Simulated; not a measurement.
# NaSnN: reading a single point

```
CELL_PARAMETERS angstrom
1.69110 2.92907 0.00000
-1.69110 2.92907 0.00000
0.00000 0.00000 11.06064
ATOMIC_POSITIONS crystal
Sn 0.00000 0.00000 0.00004
Sn 0.00000 0.00000 0.50004
Na 0.33330 0.33340 0.24660
Na 0.66660 0.66670 0.74660
N 0.66670 0.66660 0.09800
N 0.33340 0.33330 0.59800
```

The numbers come from plane-wave PAW DFT: PBE, no spin polarisation, 420 eV, 9×9×3 Γ-centred k points, fermi-dirac occupations (width 0.1 eV). Nothing was relaxed.

**Electronic structure.** The gap is 0.87 eV, indirect (the least direct gap found is 1.15 eV).
**Formation energy.** -0.07 eV an atom against the elements' usual phases (free molecules for gases, crystals otherwise, with no correction for O₂ or N₂), so it is bound against them; other compounds may still compete. Relaxing would lower it.
**Charges.** Bader charges in e: Na +0.81, Sn +0.75, N -1.56. In the mean Na gives up most and N takes most.
**Stress.** The pressure is -1.0 GPa (compression positive), so with the atoms held at these fractions the cell would first shrink.

Origin: a database entry at a rescaled volume. Caveats: no spin-orbit coupling, which can shift this gap by tenths of an eV.

Timing: the run behind this (6 atoms in its input) took 60 s of wall time on one thread (processor not recorded). The program was a development build.
